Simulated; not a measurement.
Zr2S4N, a slab with vacuum:

```
S Zr N
1.0
     7.26000    0.00000    0.00000
    -3.63000    6.28734    0.00000
     0.00000    0.00000   21.06414
S Zr N
8 4 2
Direct
  0.33333 0.16667 0.37979
  0.33333 0.66667 0.37979
  0.83333 0.16667 0.37979
  0.83333 0.66667 0.37979
  0.16667 0.33333 0.51821
  0.16667 0.83333 0.51821
  0.66667 0.33333 0.51821
  0.66667 0.83333 0.51821
  0.00000 0.00000 0.44900
  0.00000 0.50000 0.44900
  0.50000 0.00000 0.44900
  0.50000 0.50000 0.44900
  0.91667 0.83333 0.59037
  0.91002 0.68000 0.59742
```

The cell isn't the ideal one: N2 (tilted) over a bridge site of the (0 0 1) slab of ZrS2, cut from the database cell, not relaxed.

Base run:

- Program: an electronic-structure code
- Functional: PBE
- Potentials or basis: built-in PAW
- Cutoff: 420 eV
- Density cutoff: 1680 eV
- k mesh: 4 × 4 × 1
- Occupations: fermi-dirac, width 0.05 eV
- Spin: no spin polarisation

Its results: band gap on the k mesh 0.95 eV, direct; largest force 3.518 eV/Å.

Q: The run is repeated on the same cell with these changes: functional from PBE to LDA. What comes out?

A: Band gap on the k mesh 0.83 eV, direct; largest force 3.501 eV/Å.

Caveats: the PAW data sets come from PBE, with cores solved anew for the run's functional, which leaves a small shift of forces and pressure (some runs).

Not every run made on this cell is shown here.

Wall-clock times with 14 atoms in the input: PBE band structure, 73 s; LDA band structure, 2.4 min. They ran on 4 threads of Arm Neoverse V2. Launch command: `dft run input.yaml --threads 4 --pin off --max-ram 11264MiB --backend cpu --events-out ev --progress --plain --runs-dir out`. This isn't a like-for-like benchmark. The hosts were shared, and the program was a development build.
